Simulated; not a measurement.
# BW (Cmcm): phonons with PBE

Aim: the phonons of BW with PBE.

Everything below comes from runs of the program. Logs are shortened: lines on timing, memory, paths and dates and some standing lists are left out, and cuts for length are marked.

## 1. The crystal as given

Symmetry: Cmcm, No. 63, orthorhombic system. The conventional cell has a = 3.162 Å, b = 8.482 Å, c = 3.095 Å, α = 90.00°, β = 90.00°, γ = 90.00°. W (site symmetry m2m) has 7 B at 2.32 to 2.50 Å as nearest neighbours. B (site symmetry m2m) is surrounded by 2 B at 1.86 Å.

The cell comes from a database or a generator and needn't be the stable form of this composition.

## 2. Phonons, PBE

input.yaml reads:

```yaml
crystal:
  lattice:
    - [1.58090606, -4.24111568, 0.0]
    - [1.58090606, 4.24111568, 0.0]
    - [0.0, 0.0, 3.0951265]
  atoms:
    - { symbol: W, position: [0.14461477, 0.85538523, 0.25] }
    - { symbol: W, position: [0.85538523, 0.14461477, 0.75] }
    - { symbol: B, position: [0.43897816, 0.56102184, 0.25] }
    - { symbol: B, position: [0.56102184, 0.43897816, 0.75] }
hamiltonian:
  xc: pbe
  pseudopotentials: { kind: paw }
kpoints:
  mp_grid: { grid: [7, 7, 7] }
scf:
  occupations: { method: fermi_dirac, width: 0.05 }
phonons:
  method: dfpt
```

Potentials or basis: built-in PAW.

The run is started by

```bash
$ dft run input.yaml --threads 2 --pin off --max-ram 5632MiB --backend cpu --events-out ev --progress --plain --runs-dir out
```

The program printed:

```text
Warning: RAYON_NUM_THREADS=2 ignored (pool sized by the plan → 2); use --threads N
zone centre: on kpoints.mp_grid the ground state, and the responses unless they are solved on pairs of k-points, stand on 64 of the mesh's 343 k-points, reduced under 4 symmetry operations, with k and −k counted as one. Each operation leaves every solved displacement unchanged or reverses it
Engine: dft, x86_64-unknown-linux-gnu
Pseudopotentials: kind: paw
Pseudopotential: W, paw, valence charge 14, recommended cutoff 420 eV (normal), W.paw
Pseudopotential: B, paw, valence charge 3, recommended cutoff 420 eV (normal), B.paw
Functional definition: PBE
  parameter kappa = 0.804
  parameter beta = 0.06672455060314922
  exchange = pbe_x(kappa = kappa, mu = beta*pi^2/3)
  correlation = pbe_c(beta = beta)
Crystal: 4 atoms, lattice volume = 41.504 Å³
Basis set: ecut = 420 eV, 813 PW (Γ), exchange–correlation on 64×64×48 points (8 copies of the dense FFT grid, shifted against one another)
Bands: 21, of which v1, the nominal top of the filled ones, is band 17 counted from 1 (16 counted from 0)
Symmetry: 8 space group operations
k-points: 64 of 343 (irreducible under 4 space group operations, time reversal used)
Non-local potential: W, projectors of the file, l = 0: 3, l = 1: 2, l = 2: 2, l = 3: 1
Non-local potential: B, projectors of the file, l = 0: 2, l = 1: 2, l = 2: 1
PAW form: soft (Blöchl's): semilocal exchange-correlation on the pseudo side does not see the compensation charge
PAW one-centre angular grid: W, 590 points (default); XC on 64 Gauss nodes
PAW one-centre angular grid: B, 110 points (default); XC on 64 Gauss nodes
Initial density: superposition of atomic densities (neutral atoms: chi_scale 0, normalization atom), corrected by the library's trained network
Initial wavefunctions: pseudopotential atomic-orbital guess
Functional: x = pbe(κ = 0.804, μ = 0.2195149727645171), c = pbe(β = 0.06672455060314922)
SCF iter   1: F=—  HF=-21082.916246 eV  |F-HF|=—  |Δ(HF+E_count)|=         —  Δρ=4.34e-3  dr2=7.02e-3  ethr=1.77e-3  ⟨swp⟩=5.7  Hψ=6370  notcnv=0
preconditioner: auto → Kerker (q_TF=auto, 2.639 Å⁻¹)  [metal: Δε(μ)=0.027 eV  Ē_g=7.515 eV  σ=0.050 eV  W_gap=0.13  n_scr=12 (ndim 8)  ℏωp=24.5 eV  f_vac=0.000  D(μ)=1.38/eV (n_scr^D=8)]
SCF iter   2: F=—  HF=-21082.915179 eV  |F-HF|=—  |Δ(HF+E_count)|=   1.07e-3  Δρ=2.24e-3  dr2=1.57e-3  ethr=2.07e-5  ⟨swp⟩=1.1  Hψ=1862  notcnv=0
SCF iter   3: F=—  HF=-21082.914984 eV  |F-HF|=—  |Δ(HF+E_count)|=   1.96e-4  Δρ=3.52e-4  dr2=3.13e-5  ethr=4.61e-6  ⟨swp⟩=2.0  Hψ=1841  notcnv=0
SCF iter   4: F=—  HF=-21082.914983 eV  |F-HF|=—  |Δ(HF+E_count)|=   7.31e-7  Δρ=4.91e-5  dr2=6.11e-7  ethr=9.19e-8  ⟨swp⟩=2.5  Hψ=2129  notcnv=0
SCF iter   5: F=—  HF=-21082.914984 eV  |F-HF|=—  |Δ(HF+E_count)|=   1.27e-6  Δρ=7.40e-6  dr2=1.56e-8  ethr=1.80e-9  ⟨swp⟩=2.5  Hψ=2050  notcnv=0
SCF iter   6: F=—  HF=-21082.914984 eV  |F-HF|=—  |Δ(HF+E_count)|=  4.15e-10  Δρ=1.12e-6  dr2=3.13e-10  ethr=4.59e-11  ⟨swp⟩=2.3  Hψ=2095  notcnv=0
SCF iter   7: F=-21082.914984 eV  HF=-21082.914984 eV  |F-HF|=7.28e-12  |Δ(HF+E_count)|=  3.64e-12  Δρ=1.28e-7  dr2=5.14e-12  ethr=1.00e-12  ⟨swp⟩=5.0  Hψ=6967  notcnv=0
SCF 1 converged in 7 iterations: F = -21082.914984 eV  dr2 = 5.14e-12
DFPT response loops at Γ: preconditioner auto → Kerker (q_TF=auto, 2.639 Å⁻¹) (partly filled bands, converged f_vac=0.000); β = 1.00, the filter's whole step (`scf.mixing.beta` (0.50) is not read by the response loops under this deck's `scf.mixing.preconditioner`; to damp them name `kerker` or `kerker_dos`, under which they read `scf.mixing.beta`, and type it under 1.00, their step now; both keys bind the ground state too); Broyden in place of MSR1
SCF converged after 7 iterations
Free energy (F): -21082.914984 eV
Harris-Foulkes:  -21082.914984 eV  (|F-HF|=7.28e-12)
Internal energy: -21082.902933 eV  (E = F + TS)
E sigma→0 (E₀):  -21082.908958 eV
Entropy (-TS):   -0.012052 eV (-3.013 meV/atom)
Fermi energy:    21.751118 eV
--- Per-component energies (eV) ---
  E_band       = -124.660599
  E_kinetic    = 1006.811044
  E_local      = -1287.339460  (includes V_loc(G=0)·N_el)
  E_nonlocal   = 22.164447
  E_hartree    = 474.459153
  E_xc         = -601.949010
  E_vxc        = -558.954478  (∫ρ·V_xc dr)
  E_paw        = -17282.667498  (= ΣΔE_a)
  E_vpaw       = -256.260317  (= ΣTr[D̂ρ^β])
  E_aug_tail   = -0.000127  (compensation charges beyond the density's cutoff)
  E_ewald      = -3414.381481
  E_smearing   = -0.012052  (= −TS)
  E_closure    = 0.000000  (closes the sum)
  Σ components = -21082.914984   (vs F -21082.914984, Δ=0.00e0)
--- Band table (eV; the first three rows and the last of 64) ---
  k-point 0: bands = ["-52.8182", "-52.7128", "-17.5173", "-17.1356", "-17.1269", "-16.9090", "-16.7267", "-16.7137", "7.5464", "12.7476", "16.2455", "16.6971", "17.0493", "17.2047", "18.9460", "20.4574", "21.0265", "21.7555", "22.9267", "22.9403", "23.9926"]
  k-point 1: bands = ["-52.8107", "-52.7156", "-17.4760", "-17.1702", "-17.1183", "-16.9139", "-16.8048", "-16.7441", "7.8922", "13.0673", "15.4678", "16.8250", "16.9638", "17.4958", "18.5652", "19.5550", "21.0271", "22.1418", "22.8403", "23.0730", "23.8899"]
  k-point 2: bands = ["-52.7908", "-52.7250", "-17.3674", "-17.2553", "-17.0730", "-16.9815", "-16.9312", "-16.8351", "8.8497", "13.4756", "14.2896", "16.4594", "17.4260", "17.6887", "17.8514", "18.0297", "21.6742", "23.0350", "23.2145", "23.5185", "24.1739"]
  k-point 63: bands = ["-52.7591", "-52.7482", "-17.5437", "-17.5112", "-17.0320", "-16.9518", "-16.7933", "-16.7598", "10.5602", "11.7648", "15.0912", "16.3741", "17.6093", "17.9095", "17.9592", "18.8374", "20.2255", "21.4624", "21.5699", "22.4546", "23.7772"]
--- Phonons (Γ-DFPT): 6 representative perturbations + reference, on 64 of 343 k-points (Σ response iterations 18) ---
  k mesh reduced under 4 symmetry operations, with k and −k counted as one. Each operation leaves every solved displacement unchanged or reverses it
  ASR residual: 3.043e-4 → 0.000e0 eV/Å²; symmetrization residual: 5.866e-6 eV/Å²
  ASR residual per site (eV/Å²): 3.04e-4 3.04e-4 4.35e-5 4.35e-5
  Γ frequencies (cm⁻¹): 0.00 0.00 0.00 157.14 164.50 220.31 478.06 486.93 560.74 584.46 593.01 667.30
  non-analytic LO–TO correction: not included (Born effective charges unavailable; polar crystals: no LO–TO splitting at Γ)
```

It took 27 s on 2 threads of Intel Xeon Platinum 8259CL at 2.50GHz (Skylake/Cascade Lake), shared host; peak memory 0.58 GiB.

What came out:

```yaml
Free_energy: -21082.9150 eV
Band_gap_on_the_k_mesh: none (metal or under the smearing width)
Highest_phonon_frequency_at_Γ: 667 cm⁻¹
```

Levels at points of the mesh, in eV from the Fermi level:
```csv
k point,band 14,band 15,band 16,band 17,band 18,band 19,band 20,band 21
"(0.00, 0.00, 0.00)",-4.55,-2.81,-1.29,-0.72,0.00,1.18,1.19,2.24
```

Phonon frequencies in cm⁻¹ (negative: imaginary):
```
              q point                                frequencies
(0.000, 0.000, 0.000)  0 0 0 157 164 220 478 487 561 584 593 667
```

The run has no spin-orbit coupling, so splittings on W are missing.
